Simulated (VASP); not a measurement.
Write the native input for VASP 6.6.1 that does the following.

```
Task                   : relaxation of cell and atoms
Functional             : PBE
Potentials or basis    : VASP PAW PBE potentials, release 64 (Sn_d, Pt)
Cutoff                 : 600 eV
k mesh                 : 4 × 4 × 4
Occupations            : gaussian, width 0.1 eV
Spin                   : no spin polarisation
Dipole correction      : no
Further INCAR settings : ALGO = Fast; EDIFF = 1e-07; IBRION = 2; EDIFFG = -0.04; NSW = 60; ISIF = 3
```

The structure of SnPt3 lies in POSCAR:

```
SnPt3
1.0
    4.0292790000      0.0000000000      0.0000000000
    0.0000000000      4.0292790000      0.0000000000
    0.0000000000      0.0000000000      4.0292790000
Sn Pt
1 3
Direct
    0.0000000000      0.0000000000      0.0000000000
    0.5000000000      0.5000000000      0.0000000000
    0.5000000000      0.0000000000      0.5000000000
    0.0000000000      0.5000000000      0.5000000000
```

The cell comes from a database or a generator and needn't be the stable form of this composition.

The input as run:

INCAR

```
SYSTEM = SnPt3
ALGO = Fast
EDIFF = 1E-7
EDIFFG = -0.04
ENCUT = 600
GGA = PE
IBRION = 2
ISIF = 3
ISMEAR = 0
LASPH = .TRUE.
LCHARG = .FALSE.
LREAL = .FALSE.
LWAVE = .FALSE.
NELM = 100
NSW = 60
PREC = Accurate
SIGMA = 0.1
```

KPOINTS

```
k-points
0
G
  4 4 4
  0 0 0
```

Potentials or basis: VASP PAW PBE potentials, release 64 (Sn_d, Pt).

Run with:

```bash
$ cat potpaw_PBE.64/Sn_d/POTCAR potpaw_PBE.64/Pt/POTCAR > POTCAR
$ mpirun -np 1 vasp_std > vasp.out
```

It gave:

- Relaxed volume: 16.74 Å³/atom
- Relaxed cell: a = 4.061 Å, b = 4.061 Å, c = 4.061 Å, α = 90.00°, β = 90.00°, γ = 90.00°
- Space group after relaxing (to 0.05 Å): Pm-3m (No. 221)
- Energy gained by relaxing: 5.6 meV/atom
- Ionic steps: 3
- Pressure after relaxing: -0.1 GPa
- Band gap on the k mesh: none (metal or under the smearing width)

Caveat: the k mesh is coarse (spacing up to 0.39 Å⁻¹), so the values aren't converged.

It took 49 s on 1 thread of Intel(R) Xeon(R) Platinum 8488C (Sapphire Rapids), with other jobs on the host, peak memory 0.19 GiB.
